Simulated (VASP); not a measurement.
# HBr (Fmmm) in VASP: further runs

The runs below take HBr through single point, with r2SCAN.

All numbers are computed with VASP 6.6.1; they aren't measurements. Logs are shortened: lines on timing, memory, paths and dates and some standing lists are left out, and cuts for length are marked.

**1. Starting point**

It takes space group Fmmm (No. 69, orthorhombic). Conventional cell: a = 5.555 Å, b = 5.640 Å, c = 6.063 Å, α = 90.00°, β = 90.00°, γ = 90.00°. Around Br (site symmetry mmm) lie 6 H at 2.78 to 3.03 Å. Around H (site symmetry mmm) lie 6 Br at 2.78 to 3.03 Å.

**2. Single point, r2SCAN**

INCAR

```
  PREC = Accurate
  ENCUT = 800
  EDIFF = 1E-6
  ISMEAR = 0
  SIGMA = 0.05
  LREAL = F
  LASPH = T
  NELM = 100
  ALGO = Normal
  ISIF = 2
  LWAVE = F
  LCHARG = F
  METAGGA = R2SCAN
  LMIXTAU = T
  NBANDS = 11
  ADDGRID = F
```

KPOINTS

```
regular mesh
0
Gamma
  4 4 4
```

POSCAR

```
HBr
1.0
    0.0000000000      2.8200000000      3.0315000000
    2.7775000000      0.0000000000      3.0315000000
    2.7775000000      2.8200000000      0.0000000000
Br H
1 1
Direct
    0.5164780000      0.4925340000      0.5064700000
   -0.0340740000      0.0158880000      0.0072990000
```

Potentials or basis: VASP PAW PBE potentials, release 64 (Br, H_h).

Started as:

```console
$ cat potpaw_PBE.64/Br/POTCAR potpaw_PBE.64/H_h/POTCAR > POTCAR
$ mpirun -np 1 vasp_std > vasp.out
```

OUTCAR:

```text
PREC = Accurate
   ENCUT = 800
   EDIFF = 1E-6
   ISMEAR = 0
   LREAL = F
   LASPH = T
   NELM = 100
   ISIF = 2
   METAGGA = R2SCAN

 Found     36 irreducible k-points:

 Following reciprocal coordinates:
            Coordinates               Weight
  0.000000  0.000000  0.000000      1.000000
  0.250000  0.000000  0.000000      2.000000
 -0.250000 -0.250000 -0.250000      2.000000
  0.000000  0.000000  0.250000      2.000000
  0.000000  0.250000  0.000000      2.000000
  0.500000  0.000000  0.000000      1.000000
   k-points           NKPTS =     36   k-points in BZ     NKDIM =     36   number of bands    NBANDS=     11
   number of dos      NEDOS =    301   number of ions     NIONS =      2
   total plane-waves  NPLWV =  64000
   dimension x,y,z NGX =    40 NGY =   40 NGZ =   40
   dimension x,y,z NGXF=    80 NGYF=   80 NGZF=   80
   ions per type =               1   1
   NGX,Y,Z   is equivalent  to a cutoff of  16.06, 16.17, 16.80 a.u.
   NGXF,Y,Z  is equivalent  to a cutoff of  32.12, 32.35, 33.60 a.u.
 SYSTEM =  unknown system
   PREC   = accura    normal or accurate (medium, high low for compatibility)
   ISTART =      0    job   : 0-new  1-cont  2-samecut
   ICHARG =      2    charge: 1-file 2-atom 10-const
   ISPIN  =      1    spin polarized calculation?
   LNONCOLLINEAR =      F non collinear calculations
   LSORBIT =      F    spin-orbit coupling
   LASPH  =      T    aspherical Exc in radial PAW
   ENCUT  =  800.0 eV  58.80 Ry    7.67 a.u.   9.55  9.48  9.13*2*pi/ulx,y,z
   NELM   =    100;   NELMIN=  2; NELMDL= -5     # of ELM steps
   EDIFF  = 0.1E-05   stopping-criterion for ELM
   LREAL  =      F    real-space projection
   EDIFFG = 0.1E-04   stopping-criterion for IOM
   NSW    =      0    number of steps for IOM
   IBRION =     -1    ionic relax: 0-MD 1-quasi-New 2-CG
   NFREE  =      0    steps in history (QN), initial steepest desc. (CG)
   ISIF   =      2    stress and relaxation
   ISYM   =      2    0-nonsym 1-usesym 2-fastsym
   POTIM  = 0.5000    time-step for ionic-motion
   TEBEG  =    0.0;   TEEND  =   0.0 temperature during run
   PSTRESS=    0.0 pullay stress
   NELECT =       8.0000    total number of electrons
   NUPDOWN=      -1.0000    fix difference up-down
   EMIN   =  10.00;   EMAX   =-10.00  energy-range for DOS
   EFERMI =   0.00;   METHOD = LEGACY
   ISMEAR =     0;   SIGMA  =   0.05  broadening in eV -4-tet -1-fermi 0-gaus
   EFERMI_NEDOS =   21; number of points for ismear=-14 and -15
   IALGO  =     38    algorithm
   IMIX   =      4    mixing-type and parameters
     AMIX     =   0.40;   BMIX     =  1.00
     AMIX_MAG =   1.60;   BMIX_MAG =  1.00
  volume/ion in A,a.u.               =      23.74       160.23
  Fermi-wavevector in a.u.,A,eV,Ry     =   0.904152  1.708599 11.122628  0.817490
  Thomas-Fermi vector in A             =   2.027564
   LORBIT       =      0    0 simple, 1 ext, 2 COOP (PROOUT), +10 PAW based schemes
   METAGGA = R2SCAN    functional components
   LHFCALC =     F    Hartree Fock is set to
   AEXX    =    0.0000 exact exchange contribution
   IVDW    =     0    specifies the selected vdW correction
   LEPSILON=     F    determine dielectric tensor
   LRPA    =     F    only Hartree local field effects (RPA)
 non-spin polarized calculation
 Gauss-broadening in eV      SIGMA  =   0.05
  energy-cutoff  :      800.00
  volume of cell :       47.49
 maximum number of plane-waves:      2452
 NGX is ok and might be reduce to    40
   NGX = 19   NGY = 19   NGZ = 19

 number of electron       8.0000000 magnetization

 Free energy of the ion-electron system (eV)
  ---------------------------------------------------
  ext. energy  EPLUGINS =         0.00000000
  ---------------------------------------------------
  free energy    TOTEN  =       -14.20862237 eV

  energy without entropy =      -14.20573310  energy(sigma->0) =      -14.20717773

 E-fermi :  -2.4017     XC(G=0):  -7.9420

 val. band max:       -2.4059553420   @ k =   0.5000   0.5000   0.0000
 cond. band min:      -2.3970062781   @ k =   0.0000   0.0000   0.0000
 fundamental gap:      0.0089490639
 Fermi energy:        -2.4017003664

 k-point     1 :       0.0000    0.0000    0.0000
  band No.  band energies     occupation
      1     -16.1475      2.00000
      2      -2.7739      2.00000
      3      -2.3970      0.89438
      4      -2.3009      0.00437
      5      -2.1899      0.00000
      6       8.3465      0.00000
      7       9.4339      0.00000
      8       9.9568      0.00000
      9      10.0284      0.00000
     10      11.9584      0.00000
     11      12.7384      0.00000

 k-point     2 :       0.2500    0.0000    0.0000
  band No.  band energies     occupation
      1     -15.9769      2.00000
      2      -4.5894      2.00000
      3      -2.4891      1.98651
      4      -2.4428      1.75523
      5      -0.7068      0.00000
      6       6.7555      0.00000
      7       9.0377      0.00000
      8       9.6979      0.00000
      9       9.9034      0.00000
     10      11.7370      0.00000
     11      11.7680      0.00000

 k-point     3 :      -0.2500   -0.2500   -0.2500
  band No.  band energies     occupation
      1     -15.9757      2.00000
      2      -4.6113      2.00000
      3      -2.4892      1.98662
      4      -2.4454      1.78362
      5      -0.6718      0.00000
      6       6.7186      0.00000
      7       9.0638      0.00000
      8       9.6187      0.00000
      9      10.0466      0.00000
     10      11.7140      0.00000
     11      11.7629      0.00000

 k-point     4 :       0.0000    0.0000    0.2500
  band No.  band energies     occupation
      1     -15.9754      2.00000
      2      -4.6182      2.00000
      3      -2.4859      1.98281
      4      -2.4473      1.80272
      5      -0.6630      0.00000
      6       6.7057      0.00000
      7       9.0633      0.00000
      8       9.6367      0.00000
      9      10.0674      0.00000
     10      11.7136      0.00000
     11      11.7461      0.00000

 k-point     5 :       0.0000    0.2500    0.0000
  band No.  band energies     occupation
      1     -15.9759      2.00000
      2      -4.6106      2.00000
      3      -2.4840      1.98001
      4      -2.4442      1.77083
      5      -0.6798      0.00000
      6       6.7166      0.00000
      7       9.0434      0.00000
      8       9.7303      0.00000
      9       9.9751      0.00000
     10      11.7120      0.00000
     11      11.7479      0.00000

 k-point     6 :       0.5000    0.0000    0.0000
  band No.  band energies     occupation
      1     -15.7932      2.00000
      2      -5.5494      2.00000
      3      -2.6496      2.00000
      4      -2.4892      1.98669
      5      -0.0936      0.00000
      6       5.4617      0.00000
      7       8.1808      0.00000
      8       8.7523      0.00000
      9      11.8817      0.00000
     10      14.1729      0.00000
     11      14.7700      0.00000

 [... further k-points ...]

------------------------ aborting loop because EDIFF is reached ----------------------------------------

  FORCE on cell =-STRESS in cart. coord.  units (eV):
  Direction    XX          YY          ZZ          XY          YZ          ZX
  --------------------------------------------------------------------------------------
  -------------------------------------------------------------------------------------
  Total       -2.9681113     -2.8469903     -1.3534778     -0.0665718      0.0678546     -0.0345325
  in kB     -100.1382562    -96.0518706    -45.6636872     -2.2460031      2.2892806     -1.1650602
  external PRESSURE =     -80.6179380 kB  Pullay stress =       0.0000000 kB

 VOLUME and BASIS-vectors are now :
 -----------------------------------------------------------------------------
  energy-cutoff  :      800.00
  volume of cell :       47.49
      direct lattice vectors                 reciprocal lattice vectors
     0.000000000  2.820000000  3.031500000    -0.180018002  0.177304965  0.164934851
     2.777500000  0.000000000  3.031500000     0.180018002 -0.177304965  0.164934851
     2.777500000  2.820000000  0.000000000     0.180018002  0.177304965 -0.164934851

 POSITION                                       TOTAL-FORCE (eV/Angst)
 -----------------------------------------------------------------------------------
      2.77473      2.88471      3.05882        -0.311445      0.568531      0.103772
      0.06440      2.74449      2.97637         0.311445     -0.568531     -0.103772
 -----------------------------------------------------------------------------------
    total drift:                               -0.000005      0.000015      0.000031

  FREE ENERGIE OF THE ION-ELECTRON SYSTEM (eV)
  ---------------------------------------------------
  free  energy   TOTEN  =       -14.2086223672 eV

  energy  without entropy=      -14.2057330996  energy(sigma->0) =      -14.20717773
```

stdout:

```text
POSCAR found type information on POSCAR BrH
 POSCAR found :  2 types and       2 ions
 scaLAPACK will be used
 -----------------------------------------------------------------------------
|                                                                             |
|                                                                             |
|     You enforced a specific xc type in the INCAR file but a different       |
|     I HOPE YOU KNOW WHAT YOU ARE DOING!                                     |
|                                                                             |
 -----------------------------------------------------------------------------

 LDA part: xc-table for (None), standard interpolation
 POSCAR, INCAR and KPOINTS ok, starting setup
 FFT: planning ... GRIDC
 FFT: planning ... GRID_SOFT
 FFT: planning ... GRID
 WAVECAR not read
 entering main loop
```

Wall time 1.7 min (1 thread of Intel Xeon Platinum 8488C (Sapphire Rapids), shared host); peak memory 0.26 GiB.

The run converged, but some of its settings lie outside the range that counts as converged, so its numbers aren't taken as properties of the crystal.

Results:

```yaml
Free_energy: -14.2086 eV
Largest_force: 0.657 eV/Å
Band_gap_on_the_k_mesh: none (metal or under the smearing width)
```

Caveat: the k mesh is coarse (spacing up to 0.47 Å⁻¹), so the values aren't converged; the cutoff is under 1.25 times the usual one of these potentials, so pressure, stress and relaxed cells hold a basis-set (Pulay) error; the PAW data sets were made with another functional, which shifts forces and pressure a little.

**3. Single point, r2SCAN**

Changes to INCAR since step 2:

```diff
@@ -4,3 +4,3 @@
   ISMEAR = 0
-  SIGMA = 0.05
+  SIGMA = 0.5
   LREAL = F
```

KPOINTS is that of step 2.

POSCAR

```
HBr
1.0
    0.0000000000      2.8200000000      3.0315000000
    2.7775000000      0.0000000000      3.0315000000
    2.7775000000      2.8200000000      0.0000000000
Br H
1 1
Direct
    0.5000000000      0.5000000000      0.5000000000
    0.0000000000      0.0000000000      0.0000000000
```

Potentials or basis: VASP PAW PBE potentials, release 64 (Br, H_h).

Started as:

```console
$ cat potpaw_PBE.64/Br/POTCAR potpaw_PBE.64/H_h/POTCAR > POTCAR
$ mpirun -np 1 vasp_std > vasp.out
```

Run time: 52 s. Hardware: 1 thread of Intel Xeon Platinum 8488C (Sapphire Rapids), shared host; peak memory 0.25 GiB.

These settings aren't checked as converged: the numbers below hold their error.

Results:

```yaml
Free_energy: -14.2190 eV
Band_gap_on_the_k_mesh: none (metal or under the smearing width)
```

Caveat: the k mesh is coarse (spacing up to 0.47 Å⁻¹), so the values aren't converged; the cutoff is under 1.25 times the usual one of these potentials, so pressure, stress and relaxed cells hold a basis-set (Pulay) error; the PAW data sets were made with another functional, which shifts forces and pressure a little.

**4. Single point, r2SCAN**

INCAR is that of step 3.

KPOINTS is that of step 3.

POSCAR

```
HBr
1.0
    0.0000000000      2.8200000000      3.0315000000
    2.7775000000      0.0000000000      3.0315000000
    2.7775000000      2.8200000000      0.0000000000
Br H
1 1
Direct
    0.5164780000      0.4925340000      0.5064700000
   -0.0340740000      0.0158880000      0.0072990000
```

Started as:

```console
$ cat potpaw_PBE.64/Br/POTCAR potpaw_PBE.64/H_h/POTCAR > POTCAR
$ mpirun -np 1 vasp_std > vasp.out
```

Wall time 85 s (1 thread of Intel Xeon Platinum 8488C (Sapphire Rapids), shared host); peak memory 0.25 GiB.

The run converged, but some of its settings lie outside the range that counts as converged, so its numbers aren't taken as properties of the crystal.

Results:

* Free energy: -14.2695 eV
* Largest force: 0.596 eV/Å
* Band gap on the k mesh: none (metal or under the smearing width)

Caveat: the k mesh is coarse (spacing up to 0.47 Å⁻¹), so the values aren't converged; the cutoff is under 1.25 times the usual one of these potentials, so pressure, stress and relaxed cells hold a basis-set (Pulay) error; the PAW data sets were made with another functional, which shifts forces and pressure a little.

**5. Single point, r2SCAN**

Changes to INCAR since step 4:

```diff
@@ -4,3 +4,3 @@
   ISMEAR = 0
-  SIGMA = 0.5
+  SIGMA = 0.2
   LREAL = F
```

KPOINTS is that of step 4.

POSCAR

```
HBr
1.0
    0.0000000000      2.8200000000      3.0315000000
    2.7775000000      0.0000000000      3.0315000000
    2.7775000000      2.8200000000      0.0000000000
Br H
1 1
Direct
    0.5000000000      0.5000000000      0.5000000000
    0.0000000000      0.0000000000      0.0000000000
```

Started as:

```console
$ cat potpaw_PBE.64/Br/POTCAR potpaw_PBE.64/H_h/POTCAR > POTCAR
$ mpirun -np 1 vasp_std > vasp.out
```

Wall time 54 s (1 thread of Intel Xeon Platinum 8488C (Sapphire Rapids), shared host); peak memory 0.25 GiB.

These settings aren't checked as converged: the numbers below hold their error.

What came out:

```yaml
Free_energy: -14.1702 eV
Band_gap_on_the_k_mesh: none (metal or under the smearing width)
```

Caveat: the k mesh is coarse (spacing up to 0.47 Å⁻¹), so the values aren't converged; the cutoff is under 1.25 times the usual one of these potentials, so pressure, stress and relaxed cells hold a basis-set (Pulay) error; the PAW data sets were made with another functional, which shifts forces and pressure a little.

**6. Single point, r2SCAN**

INCAR is that of step 5.

KPOINTS is that of step 5.

POSCAR

```
HBr
1.0
    0.0000000000      2.8200000000      3.0315000000
    2.7775000000      0.0000000000      3.0315000000
    2.7775000000      2.8200000000      0.0000000000
Br H
1 1
Direct
    0.5164780000      0.4925340000      0.5064700000
   -0.0340740000      0.0158880000      0.0072990000
```

Potentials or basis: VASP PAW PBE potentials, release 64 (Br, H_h).

Started as:

```console
$ cat potpaw_PBE.64/Br/POTCAR potpaw_PBE.64/H_h/POTCAR > POTCAR
$ mpirun -np 1 vasp_std > vasp.out
```

Wall time 99 s (1 thread of Intel Xeon Platinum 8488C (Sapphire Rapids), shared host); peak memory 0.26 GiB.

The run converged, but some of its settings lie outside the range that counts as converged, so its numbers aren't taken as properties of the crystal.

What came out:

| Property | Result |
| --- | --- |
| Free energy | -14.2231 eV |
| Largest force | 0.628 eV/Å |
| Band gap on the k mesh | none (metal or under the smearing width) |

Caveat: the k mesh is coarse (spacing up to 0.47 Å⁻¹), so the values aren't converged; the cutoff is under 1.25 times the usual one of these potentials, so pressure, stress and relaxed cells hold a basis-set (Pulay) error; the PAW data sets were made with another functional, which shifts forces and pressure a little.

**7. The reference run**

An earlier run on the cell as given: functional PBE; potentials or basis VASP PAW PBE potentials, release 64 (Br, H); cutoff 520 eV; k mesh 8 × 8 × 8; occupations fermi-dirac, width 0.05 eV; no spin polarisation.

- Pressure: -7.1 GPa
- Band gap on the k mesh: none (metal or under the smearing width)
